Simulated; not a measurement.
Input and command of a calculation (plane waves; scalar-relativistic PAW potentials unless the input names others):

```yaml
crystal:
  lattice:
    - [5.6324246406, 0.0, 0.0]
    - [0.0, 5.6324246406, 0.0]
    - [0.0, 0.0, 24.9740884869]
  atoms:
    - { symbol: Al, position: [0.25, 0.25, 0.3403527622] }
    - { symbol: Al, position: [0.25, 0.75, 0.3403527622] }
    - { symbol: Al, position: [0.75, 0.25, 0.3403527622] }
    - { symbol: Al, position: [0.75, 0.75, 0.3403527622] }
    - { symbol: Al, position: [0.5, 0.5, 0.4200899198] }
    - { symbol: Al, position: [0.5, 0.0, 0.4200899198] }
    - { symbol: Al, position: [0.0, 0.5, 0.4200899198] }
    - { symbol: Al, position: [0.0, 0.0, 0.4200899198] }
    - { symbol: Al, position: [0.7502690271, 0.7499953487, 0.5028341869] }
    - { symbol: Al, position: [0.750375615, 0.2499959796, 0.50323438] }
    - { symbol: Al, position: [0.2501789645, 0.7499943677, 0.5032396088] }
    - { symbol: Al, position: [0.2503170912, 0.2499947067, 0.503095017] }
    - { symbol: Al, position: [-0.0023638436, -0.0027509366, 0.5856405251] }
    - { symbol: Al, position: [-0.0023625366, 0.5027434637, 0.5856430515] }
    - { symbol: Al, position: [0.5032131999, -0.0028129537, 0.5855677801] }
    - { symbol: Al, position: [0.5032118034, 0.5027924938, 0.5855688011] }
    - { symbol: Li, position: [0.2509964024, 0.2499761588, 0.6584149096] }
basis:
  ecutwfc: "50 eV"
kpoints:
  mp_grid: { grid: [5, 5, 1] }
hamiltonian:
  xc: pbe
  dispersion: d3bj
scf:
  occupations: { method: gaussian, width: 0.1 }
  max_iter: 50
output:
  forces: true
  eigenvalues: true
efield:
  axis: 3
  dipole_correction: true
  ramp_width: 0.04
```

```bash
dft run input.yaml --threads 4 --pin off --max-ram 10240MiB --backend cpu --events-out ev --progress --plain --runs-dir out
```

Abridged log:
```
Basis set: ecut = 50 eV, 657 PW (Γ), exchange–correlation on 30×30×120 points (8 copies of the dense FFT grid, shifted against one another)
Bands: 43, of which v1, the nominal top of the filled ones, is band 26 counted from 1 (25 counted from 0)
Symmetry: 1 space group operations
k-points: 13 of 25 (time reversal used)
SCF iter   1: F=—  HF=-8754.316015 eV  |F-HF|=—  |Δ(HF+E_count)|=         —  Δρ=2.88e-2  dr2=3.66e0  ethr=1.77e-3  p=0.269 e·Å  D=6.14e-2 V/Å  ΔV_dip=-1.53 eV  dr2_dipole=3.38e-3  V_vac-E_F(+/−)=1.83/3.37 eV  ⟨swp⟩=17.1  Hψ=4889  notcnv=0
efield: sawtooth ramp at fractional position 0.9794 (placed from the atoms, in the widest stretch of the axis that holds none; the zero of the levels goes with the place), width 0.0400; the density the first Hamiltonian is built on has a dipole p = 0.269 e·Å; the dipole correction subtracts the counter field D = 6.14e-2 V/Å, which shifts the + side's vacuum level by -1.53 eV against the − side's; the planar-averaged density in the ramp window peaks in size at 8.1e-4 e/Å³
SCF iter   2: F=—  HF=-8750.083269 eV  |F-HF|=—  |Δ(HF+E_count)|=    4.23e0  Δρ=2.19e-3  dr2=2.93e-1  ethr=1.77e-3  p=0.313 e·Å  D=7.15e-2 V/Å  ΔV_dip=-1.78 eV  dr2_dipole=9.52e-2  V_vac-E_F(+/−)=2.29/4.08 eV  ⟨swp⟩=3.0  Hψ=1151  notcnv=0  defer=116
SCF iter   3: F=—  HF=-8750.070750 eV  |F-HF|=—  |Δ(HF+E_count)|=   1.25e-2  Δρ=6.04e-4  dr2=9.55e-3  ethr=5.74e-4  p=0.264 e·Å  D=6.02e-2 V/Å  ΔV_dip=-1.50 eV  dr2_dipole=3.39e-3  V_vac-E_F(+/−)=2.65/4.15 eV  ⟨swp⟩=2.8  Hψ=624  notcnv=0  defer=120
SCF iter   4: F=—  HF=-8750.075395 eV  |F-HF|=—  |Δ(HF+E_count)|=   4.64e-3  Δρ=1.72e-4  dr2=1.19e-3  ethr=1.87e-5  p=0.282 e·Å  D=6.44e-2 V/Å  ΔV_dip=-1.61 eV  dr2_dipole=1.29e-4  V_vac-E_F(+/−)=2.59/4.20 eV  ⟨swp⟩=2.2  Hψ=902  notcnv=0  defer=112
SCF iter   5: F=—  HF=-8750.076167 eV  |F-HF|=—  |Δ(HF+E_count)|=   7.71e-4  Δρ=6.16e-5  dr2=1.17e-4  ethr=2.33e-6  p=0.284 e·Å  D=6.48e-2 V/Å  ΔV_dip=-1.62 eV  dr2_dipole=6.84e-6  V_vac-E_F(+/−)=2.59/4.21 eV  ⟨swp⟩=2.8  Hψ=802  notcnv=0  defer=112
SCF iter   6: F=—  HF=-8750.076224 eV  |F-HF|=—  |Δ(HF+E_count)|=   5.74e-5  Δρ=2.01e-5  dr2=8.66e-6  ethr=2.30e-7  p=0.283 e·Å  D=6.47e-2 V/Å  ΔV_dip=-1.62 eV  dr2_dipole=1.39e-7  V_vac-E_F(+/−)=2.60/4.21 eV  ⟨swp⟩=2.2  Hψ=729  notcnv=0  defer=112
SCF iter   7: F=—  HF=-8750.156329 eV  |F-HF|=—  |Δ(HF+E_count)|=   8.01e-2  Δρ=1.90e-4  dr2=7.75e-4  ethr=1.70e-8  p=0.283 e·Å  D=6.47e-2 V/Å  ΔV_dip=-1.62 eV  dr2_dipole=6.60e-5  V_vac-E_F(+/−)=2.60/4.22 eV  ⟨swp⟩=5.0  Hψ=1702  notcnv=0  defer=112
SCF iter   8: F=—  HF=-8750.156328 eV  |F-HF|=—  |Δ(HF+E_count)|=   8.76e-7  Δρ=1.89e-4  dr2=7.73e-4  ethr=1.70e-8  p=0.283 e·Å  D=6.47e-2 V/Å  ΔV_dip=-1.62 eV  dr2_dipole=6.68e-5  V_vac-E_F(+/−)=2.60/4.22 eV  ⟨swp⟩=1.0  Hψ=447  notcnv=0  defer=112
   ...
SCF iter  12: F=—  HF=-8750.156317 eV  |F-HF|=—  |Δ(HF+E_count)|=   2.22e-5  Δρ=1.84e-4  dr2=7.25e-4  ethr=1.70e-8  p=0.284 e·Å  D=6.47e-2 V/Å  ΔV_dip=-1.62 eV  dr2_dipole=6.09e-5  V_vac-E_F(+/−)=2.60/4.22 eV  ⟨swp⟩=1.0  Hψ=447  notcnv=0  defer=112
SCF iter  13: F=—  HF=-8750.156316 eV  |F-HF|=—  |Δ(HF+E_count)|=   8.16e-7  Δρ=1.84e-4  dr2=7.16e-4  ethr=1.70e-8  p=0.283 e·Å  D=6.47e-2 V/Å  ΔV_dip=-1.62 eV  dr2_dipole=6.00e-5  V_vac-E_F(+/−)=2.60/4.22 eV  ⟨swp⟩=1.0  Hψ=447  notcnv=0  defer=112
SCF iter  14: F=—  HF=-8750.156320 eV  |F-HF|=—  |Δ(HF+E_count)|=   3.40e-6  Δρ=1.85e-4  dr2=7.28e-4  ethr=1.70e-8  p=0.283 e·Å  D=6.47e-2 V/Å  ΔV_dip=-1.62 eV  dr2_dipole=6.12e-5  V_vac-E_F(+/−)=2.60/4.22 eV  ⟨swp⟩=1.0  Hψ=447  notcnv=0  defer=112
SCF iter  15: F=—  HF=-8750.156202 eV  |F-HF|=—  |Δ(HF+E_count)|=   1.17e-4  Δρ=1.40e-4  dr2=4.22e-4  ethr=1.70e-8  p=0.283 e·Å  D=6.47e-2 V/Å  ΔV_dip=-1.62 eV  dr2_dipole=8.72e-6  V_vac-E_F(+/−)=2.60/4.22 eV  ⟨swp⟩=3.8  Hψ=1082  notcnv=0  defer=112
SCF iter  16: F=—  HF=-8750.156111 eV  |F-HF|=—  |Δ(HF+E_count)|=   9.14e-5  Δρ=4.75e-5  dr2=5.09e-5  ethr=1.70e-8  p=0.283 e·Å  D=6.47e-2 V/Å  ΔV_dip=-1.62 eV  dr2_dipole=7.35e-6  V_vac-E_F(+/−)=2.60/4.22 eV  ⟨swp⟩=3.0  Hψ=1054  notcnv=0  defer=112
SCF iter  17: F=—  HF=-8750.156134 eV  |F-HF|=—  |Δ(HF+E_count)|=   2.28e-5  Δρ=2.65e-5  dr2=9.85e-6  ethr=1.70e-8  p=0.283 e·Å  D=6.46e-2 V/Å  ΔV_dip=-1.61 eV  dr2_dipole=1.55e-7  V_vac-E_F(+/−)=2.60/4.22 eV  ⟨swp⟩=2.0  Hψ=785  notcnv=0  defer=112
SCF iter  18: F=—  HF=-8750.156149 eV  |F-HF|=—  |Δ(HF+E_count)|=   1.54e-5  Δρ=8.46e-6  dr2=1.16e-6  ethr=1.70e-8  p=0.282 e·Å  D=6.45e-2 V/Å  ΔV_dip=-1.61 eV  dr2_dipole=8.75e-9  V_vac-E_F(+/−)=2.61/4.22 eV  ⟨swp⟩=2.1  Hψ=739  notcnv=0  defer=112
SCF iter  19: F=-8750.156152 eV  HF=-8750.156152 eV  |F-HF|=7.49e-8  |Δ(HF+E_count)|=   2.73e-6  Δρ=1.35e-6  dr2=3.30e-8  ethr=1.96e-10  p=0.282 e·Å  D=6.44e-2 V/Å  ΔV_dip=-1.61 eV  dr2_dipole=5.52e-10  V_vac-E_F(+/−)=2.61/4.22 eV  ⟨swp⟩=22.9  Hψ=4024  notcnv=0
WARN: efield: at this solve's end the planar-averaged density reaches 5.12e-4 e/Å³ inside the ramp window [0.9393, 0.0594] (bound 1e-5 e/Å³), and -4.69e-4 e/Å³ on another of its planes; by the running means of the window's planes the mean density over a ramp is at most 2.39e-4 e/Å³, which is held to the bound (the quickstart, § The vacuum guard, A window that rings); the window's nearer edge stands 7.02 Å from this solve's nearest atom along the axis. Its work functions, free energy, forces, stress, dipole, levels and responses can be off, and this figure does not tell by how much. The cell ma ...
SCF 1 converged in 19 iterations: F = -8750.156152 eV  dr2 = 3.30e-8
SCF converged after 19 iterations
Free energy (F): -8750.156152 eV
Harris-Foulkes:  -8750.156152 eV  (|F-HF|=7.49e-8)
Internal energy: -8750.116231 eV  (E = F + TS)
E sigma→0 (E₀):  -8750.136191 eV
Entropy (-TS):   -0.039921 eV (-2.348 meV/atom)
Fermi energy:    0.860289 eV
Dipole field:    D = 0.064452 V/Å  (p = 0.282201 e·Å, saw-weighted, corrected)
Work function:   Φ+ = 2.6059 eV   Φ− = 4.2181 eV
Levels:          The Fermi level and band energies are counted from a zero that moves with the ramp; work functions are not
Vacuum region:   at the solve's end the planar-averaged density reaches 5.12e-4 e/Å³ inside the ramp window [0.9393, 0.0594] (bound 1e-5 e/Å³), and -4.69e-4 e/Å³ on another of its planes; by the running means of the window's planes the mean density over a ramp is at most 2.39e-4 e/Å³, which is held to the bound (the quickstart, § The vacuum guard, A window that rings)
  E_disp       = -4.146793  (pairwise vdW)
--- Forces (eV/Å), atoms counted from 1 ---
  atom   1  Al    -0.00001740     0.00001552    -0.85156773
  atom   2  Al     0.00057434    -0.00001195    -0.85388641
  atom   3  Al    -0.00022625     0.00000226    -0.85386251
  atom   4  Al    -0.00029101    -0.00000797    -0.83709134
  atom   5  Al     0.02198822     0.02015949     0.35814397
  atom   6  Al     0.02199897    -0.02023427     0.35816582
  atom   7  Al    -0.01737202     0.01948753     0.35708397
  atom   8  Al    -0.01738284    -0.01956811     0.35710077
  atom   9  Al    -0.00218857    -0.00000044     0.00686065
  atom  10  Al    -0.00348152     0.00006910    -0.01502847
  atom  11  Al     0.00001210     0.00000821    -0.01563318
  atom  12  Al    -0.00362482     0.00008781     0.01721293
  atom  13  Al     0.15079223     0.14798157     0.46343344
  atom  14  Al     0.15075097    -0.14808136     0.46330755
  atom  15  Al    -0.14885234     0.15014360     0.46674070
  atom  16  Al    -0.14879745    -0.15017255     0.46670848
  atom  17  Li    -0.00311332     0.00011690    -0.05165404
```

Problem. Find the fault.

Solution. The fault is a cutoff far too low (basis.ecutwfc: 420 → "50 eV", the first being the value of the sound run). Setting it back cures it. The log, from which this was withheld above, says: «Warning: basis.ecutwfc = 50 eV is below the records' recommended 420 eV, and the density's cutoff is lower with it unless basis.ecutrho_ratio is high enough to keep the records' density cutoff: compare with a run at a higher cutoff» The run converged all the same, with an energy at zero smearing 3.3 eV/atom above the reference's, largest force 0.854 eV/Å, no gap on the mesh, so convergence alone doesn't show that an input is right. A reference run on usual settings, whose relaxation ended at this geometry, converged, and the end of its own relaxation has largest force 0.292 eV/Å (on an atom or along a direction that it held fixed), no gap on the mesh.

The run took 0.91 s on 4 threads of Intel(R) Xeon(R) 6975P-C (Granite Rapids) (shared host), peak memory 0.33 GiB.